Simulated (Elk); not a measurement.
**NaI under changes of volume**

One of the cells (33.899 Å³/atom); the others are scaled copies at fixed shape and fractional positions:

```
I Na
1.0
     0.00000    3.23640    3.23640
     3.23640    0.00000    3.23640
     3.23640    3.23640    0.00000
I Na
1 1
Direct
  0.50000 0.50000 0.50000
  0.00000 0.00000 0.00000
```

- Program: Elk 11.2.3 (patched build)
- Functional: PBE
- Potentials or basis: APW+lo converged
- rgkmax: 10
- k mesh: 7 × 7 × 7
- Occupations: fermi-dirac, width 0.05 eV
- Spin: no spin polarisation

```tsv
volume (Å³/atom)	energy over the lowest point (meV/atom)	gap on the mesh (eV)
31.865	13.95	3.82
32.543	?	?
33.221	3.70	3.70
33.899	1.11	3.64
34.577	0.00	3.59
35.255	0.14	3.54
35.933	1.49	3.49
```

Problem. What does the run at 32.543 Å³/atom give?

Solution. Energy over the lowest point 7.92 meV/atom; gap on the mesh 3.75 eV.

Worked out: A Birch-Murnaghan fit of order 3 (a polynomial in V^(-2/3)) to the other rows has its minimum at 34.82 Å³/atom with B0 = V·E''(V) = 15.1 GPa and B' = 4.7. It gives 7.91 meV/atom at 32.543 Å³/atom, against the run's 7.92. A straight line through the other rows of the gap, of slope -2.74 eV per unit of ln V (its deformation potential), gives 3.76 eV, against the run's 3.75.

Energies are extrapolated to zero smearing.

Caveats: spin-orbit coupling is left out, which moves the levels of the heavy elements; some core charge leaks from the spheres.

Run times: 7 timed runs behind this (PBE equation of state; inputs of 2 atoms) took 19 to 22 s of wall time each (median 20 s), on 4 threads of Intel Xeon Platinum 8488C (Sapphire Rapids). Launch command: `OMP_NUM_THREADS=4 elk`. The hosts were shared, so the times are rough.
